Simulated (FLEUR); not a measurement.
# CoH (Fm-3m) in FLEUR: single point with PBE

Aim: the single point of CoH with PBE.

All numbers are computed with FLEUR MaX-R8.1 (later development tree); they aren't measurements. Logs are shortened: lines on timing, memory, paths and dates and some standing lists are left out, and cuts for length are marked.

### 1 The crystal as given

The structure is cubic, space group Fm-3m (No. 225). The conventional cell has a = 3.686 Å, b = 3.686 Å, c = 3.686 Å, α = 90.00°, β = 90.00°, γ = 90.00°. Around Co (site symmetry m-3m) lie 6 H at 1.84 Å. Around H (site symmetry m-3m) lie 6 Co at 1.84 Å.

The cell comes from a database or a generator and needn't be the stable form of this composition.

### 2 Single point, PBE, collinear spin, ferromagnetic start

File inp.xml:

```xml
<?xml version="1.0" encoding="UTF-8" standalone="no"?>
<fleurInput fleurInputVersion="0.39">
   <comment>
      CoH                                                                                                 
   </comment>
   <calculationSetup>
      <cutoffs Kmax="4.97" Gmax="18.1" GmaxXC="18.1" numbands="0"/>
      <scfLoop itmax="60" minDistance="0.00001" maxIterBroyd="15" imix="Anderson" alpha="0.05" precondParam="0.0" spinf="2.0" sdNocoIR="T"/>
      <coreElectrons ctail="T" frcor="F" kcrel="0" coretail_lmax="0"/>
      <xcFunctional name="pbe" relativisticCorrections="F"/>
      <magnetism jspins="2"/>
      <soc l_soc="F" theta="0.0" phi="0.0" spav="F"/>
      <expertModes spex="0" secvar="F"/>
      <geometryOptimization l_f="T" forcealpha="1.0" forcemix="BFGS" epsdisp="0.0005" epsforce="0.0002"/>
      <ldaU l_linMix="F" mixParam="0.05" spinf="1.0"/>
   </calculationSetup>
   <cell>
      <bzIntegration valenceElectrons="18.0" mode="hist" fermiSmearingEnergy="0.00183747">
         <kPointListSelection listName="default-1"/>
         <!-- k-points included here -->
         <xi:include xmlns:xi="http://www.w3.org/2001/XInclude" href="kpts.xml"> </xi:include>
      </bzIntegration>
      <!-- symmetry operations included here -->
      <xi:include xmlns:xi="http://www.w3.org/2001/XInclude" href="sym.xml"> </xi:include>
      <bulkLattice scale="1.0">
         <bravaisMatrix>
            <row-1>    0.0000000000000000     3.4826928900244889     3.4826928900244889</row-1>
            <row-2>    3.4826928900244889     0.0000000000000000     3.4826928900244889</row-2>
            <row-3>    3.4826928900244889     3.4826928900244889     0.0000000000000000</row-3>
         </bravaisMatrix>
      </bulkLattice>
   </cell>
   <atomSpecies>
      <species name="Cobalt (Co3.500" element="Co" atomicNumber="27">
         <mtSphere radius="1.97" gridPoints="671" logIncrement="0.018"/>
         <atomicCutoffs lmax="8" lnonsphr="8"/>
         <electronConfig flipSpins="F">
            <coreConfig>(1s1/2) (2s1/2) (2p1/2) (2p3/2)</coreConfig>
            <valenceConfig>(3s1/2) (3p1/2) (3p3/2) (4s1/2) (3d3/2) (3d5/2)</valenceConfig>
            <stateOccupation state="(3d3/2)" spinUp="2.0" spinDown="0.8"/>
            <stateOccupation state="(3d5/2)" spinUp="3.0" spinDown="1.2"/>
         </electronConfig>
         <energyParameters s="4" p="4" d="3" f="4"/>
         <lo type="SCLO" l="0" n="3" eDeriv="0"/>
         <lo type="SCLO" l="1" n="3" eDeriv="0"/>
         <lo type="SCLO" l="1" n="3" eDeriv="1"/>
         <lo type="SCLO" l="2" n="3" eDeriv="2"/>
         <lo type="SCLO" l="3" n="4" eDeriv="2"/>
      </species>
      <species name="Hydrogen (H)" element="H" atomicNumber="1">
         <mtSphere radius="1.16" gridPoints="395" logIncrement="0.021"/>
         <atomicCutoffs lmax="8" lnonsphr="8"/>
         <electronConfig flipSpins="F">
            <coreConfig></coreConfig>
            <valenceConfig>(1s1/2)</valenceConfig>
            <stateOccupation state="(1s1/2)" spinUp="0.500000" spinDown="0.500000"/>
         </electronConfig>
         <energyParameters s="1" p="2" d="3" f="4"/>
         <lo type="SCLO" l="0" n="1" eDeriv="2"/>
         <lo type="SCLO" l="1" n="2" eDeriv="2"/>
      </species>
   </atomSpecies>
   <atomGroups>
      <atomGroup species="Cobalt (Co3.500">
         <relPos label="                   1">.0000000000 .0000000000 .0000000000</relPos>
         <force calculate="T" relaxXYZ="TTT"/>
      </atomGroup>
      <atomGroup species="Hydrogen (H)">
         <relPos label="                   2">1.000/2.000 1.000/2.000 1.000/2.000</relPos>
         <force calculate="T" relaxXYZ="TTT"/>
      </atomGroup>
   </atomGroups>
   <output dos="F" band="F" slice="F">
      <checks vchk="F" cdinf="F"/>
      <bandDOS minEnergy="-.5*Htr" maxEnergy="0.5*Htr" sigma="0.015" storeEVData="T"/>
      <vacuumDOS vacdos="F" integ="F" star="F" nstars="0" locx1="0.0" locy1="0.0" locx2="0.0" locy2="0.0" nstm="0" tworkf="0.0"/>
      <unfoldingBand unfoldBand="F" supercellX="1" supercellY="1" supercellZ="1"/>
      <plotting iplot="0" polar="F">
         <plot TwoD="T" vec1="  1.0  0.0  0.0" vec2="  0.0  1.0  0.0" vec3="  0.0  0.0  1.0" zero="  0.0  0.0  0.0" file="plot"/>
      </plotting>
      <chargeDensitySlicing numkpt="0" minEigenval="0.0" maxEigenval="0.0" nnne="0" pallst="F"/>
      <specialOutput eonly="F"/>
      <moessbauerParams electricFieldGradient="T" isomerShift="T" coreHyperfine="T" valenceHyperfine="T"/>
      <magneticCircularDichroism mcd="F" energyLo="-10.0" energyUp="0.0"/>
   </output>
  <!-- We include the file relax.xml here to enable relaxations (see documentation) -->
  <xi:include xmlns:xi="http://www.w3.org/2001/XInclude" href="relax.xml"> <xi:fallback/> </xi:include>
</fleurInput>
```

File crystal.txt:

```
CoH
&input cartesian=F /
0.0000000000  1.8429617100  1.8429617100
1.8429617100  0.0000000000  1.8429617100
1.8429617100  1.8429617100  0.0000000000
1.8897261246
1.0 1.0 1.0

2
27 0.0000000000  0.0000000000  0.0000000000 : 3.500
1 0.5000000000  0.5000000000  0.5000000000

&kpt div1=12 div2=12 div3=12 gamma=T /
```

Potentials or basis: all-electron, FLAPW.

Started as:

```
> inpgen -f crystal.txt -profile fastHighL
> # inp.xml edited to the form shown
> fleur_MPI
```

Output:

```text
Welcome to FLEUR        (www.flapw.de)
      MaX-Release 8.1          (www.max-centre.eu)

 ========== k-point set info ==========
 Selected k-point list: default-1
 k-point list type: mesh
 12 x 12 x 12
 Number of k points: 72

 ------------Calculation Setup---------------------------
 Number of MPI-tasks      :            1
 Number of PE/node        :            1
 Number of OMP-threads    :            1
 Most efficient MPI parallelization for:
           1           2           3           4           6           8           9          12          18          24          36          72
 Additional eigenvalue parallelization possible
 Number of basis functions:          260
 Approximate size of matrices (H+S) per k-point:         0.001 GB
 --------------------------------------------------------
Nuclear radius smaller than smallest radial mesh point for atom type 2 -- skipping its core isomer shift
Nuclear radius smaller than smallest radial mesh point for atom type 2 -- skipping its isomer shift
 Iteration:     1   Distance:      36.67516385 me/bohr^3
Nuclear radius smaller than smallest radial mesh point for atom type 2 -- skipping its core isomer shift
Nuclear radius smaller than smallest radial mesh point for atom type 2 -- skipping its isomer shift
 Iteration:     2   Distance:      35.90509252 me/bohr^3
Nuclear radius smaller than smallest radial mesh point for atom type 2 -- skipping its core isomer shift
Nuclear radius smaller than smallest radial mesh point for atom type 2 -- skipping its isomer shift
 Iteration:     3   Distance:      20.37961953 me/bohr^3
Nuclear radius smaller than smallest radial mesh point for atom type 2 -- skipping its core isomer shift
Nuclear radius smaller than smallest radial mesh point for atom type 2 -- skipping its isomer shift
 Iteration:     4   Distance:      15.47043060 me/bohr^3
Nuclear radius smaller than smallest radial mesh point for atom type 2 -- skipping its core isomer shift
Nuclear radius smaller than smallest radial mesh point for atom type 2 -- skipping its isomer shift
 Iteration:     5   Distance:       9.01165854 me/bohr^3
Nuclear radius smaller than smallest radial mesh point for atom type 2 -- skipping its core isomer shift
Nuclear radius smaller than smallest radial mesh point for atom type 2 -- skipping its isomer shift
 Iteration:     6   Distance:       9.89359754 me/bohr^3
Nuclear radius smaller than smallest radial mesh point for atom type 2 -- skipping its core isomer shift
Nuclear radius smaller than smallest radial mesh point for atom type 2 -- skipping its isomer shift
 Iteration:     7   Distance:       1.03155333 me/bohr^3
Nuclear radius smaller than smallest radial mesh point for atom type 2 -- skipping its core isomer shift
Nuclear radius smaller than smallest radial mesh point for atom type 2 -- skipping its isomer shift
 Iteration:     8   Distance:       2.26852872 me/bohr^3
Nuclear radius smaller than smallest radial mesh point for atom type 2 -- skipping its core isomer shift
Nuclear radius smaller than smallest radial mesh point for atom type 2 -- skipping its isomer shift
 Iteration:     9   Distance:       2.35397257 me/bohr^3
Nuclear radius smaller than smallest radial mesh point for atom type 2 -- skipping its core isomer shift
Nuclear radius smaller than smallest radial mesh point for atom type 2 -- skipping its isomer shift
 Iteration:    10   Distance:       0.58353678 me/bohr^3
Nuclear radius smaller than smallest radial mesh point for atom type 2 -- skipping its core isomer shift
Nuclear radius smaller than smallest radial mesh point for atom type 2 -- skipping its isomer shift
 Iteration:    11   Distance:       0.26780495 me/bohr^3
Nuclear radius smaller than smallest radial mesh point for atom type 2 -- skipping its core isomer shift
Nuclear radius smaller than smallest radial mesh point for atom type 2 -- skipping its isomer shift
 Iteration:    12   Distance:       0.20030925 me/bohr^3
Nuclear radius smaller than smallest radial mesh point for atom type 2 -- skipping its core isomer shift
Nuclear radius smaller than smallest radial mesh point for atom type 2 -- skipping its isomer shift
 Iteration:    13   Distance:       0.13310062 me/bohr^3
Nuclear radius smaller than smallest radial mesh point for atom type 2 -- skipping its core isomer shift
Nuclear radius smaller than smallest radial mesh point for atom type 2 -- skipping its isomer shift
 Iteration:    14   Distance:       0.01305511 me/bohr^3
Nuclear radius smaller than smallest radial mesh point for atom type 2 -- skipping its core isomer shift
Nuclear radius smaller than smallest radial mesh point for atom type 2 -- skipping its isomer shift
 Iteration:    15   Distance:       0.00744107 me/bohr^3
Nuclear radius smaller than smallest radial mesh point for atom type 2 -- skipping its core isomer shift
Nuclear radius smaller than smallest radial mesh point for atom type 2 -- skipping its isomer shift
 Iteration:    16   Distance:       0.00720202 me/bohr^3
Nuclear radius smaller than smallest radial mesh point for atom type 2 -- skipping its core isomer shift
Nuclear radius smaller than smallest radial mesh point for atom type 2 -- skipping its isomer shift
 Iteration:    17   Distance:       0.00154834 me/bohr^3
Nuclear radius smaller than smallest radial mesh point for atom type 2 -- skipping its core isomer shift
Nuclear radius smaller than smallest radial mesh point for atom type 2 -- skipping its isomer shift
 Iteration:    18   Distance:       0.00116247 me/bohr^3
Nuclear radius smaller than smallest radial mesh point for atom type 2 -- skipping its core isomer shift
Nuclear radius smaller than smallest radial mesh point for atom type 2 -- skipping its isomer shift
 Iteration:    19   Distance:       0.00026035 me/bohr^3
Nuclear radius smaller than smallest radial mesh point for atom type 2 -- skipping its core isomer shift
Nuclear radius smaller than smallest radial mesh point for atom type 2 -- skipping its isomer shift
 Iteration:    20   Distance:       0.00009589 me/bohr^3
Nuclear radius smaller than smallest radial mesh point for atom type 2 -- skipping its core isomer shift
Nuclear radius smaller than smallest radial mesh point for atom type 2 -- skipping its isomer shift
 Iteration:    21   Distance:       0.00006035 me/bohr^3
Nuclear radius smaller than smallest radial mesh point for atom type 2 -- skipping its core isomer shift
Nuclear radius smaller than smallest radial mesh point for atom type 2 -- skipping its isomer shift
 Iteration:    22   Distance:       0.00001559 me/bohr^3
Nuclear radius smaller than smallest radial mesh point for atom type 2 -- skipping its core isomer shift
Nuclear radius smaller than smallest radial mesh point for atom type 2 -- skipping its isomer shift
 Iteration:    23   Distance:       0.00000326 me/bohr^3
Nuclear radius smaller than smallest radial mesh point for atom type 2 -- skipping its core isomer shift
Nuclear radius smaller than smallest radial mesh point for atom type 2 -- skipping its isomer shift

 ********************************************************************
 Run finished successfully
 Stop message:
   Structural relaxation: Done
 ********************************************************************
```

Wall time 2.4 min (1 thread of AMD EPYC 9R45 (Zen 5), shared host); peak memory 0.07 GiB.

Results:

```
Free energy                                           : -37934.3150 eV
Band gap on the k mesh                                : none (metal or under the smearing width)
Net moment                                            : 1.17 μB per cell
Site moments                                          : Co +1.23; H -0.01 μB
Valence electrons inside the program's atomic spheres : Co 15.22; H 0.61 (radii Co 1.97, H 1.16 bohr)
```

Core levels (eV from the Fermi level):
```
atom                                                   levels
1 Co  1s1/2 -7584.2, 2s1/2 -891.7, 2p1/2 -772.5, 2p3/2 -757.7
```
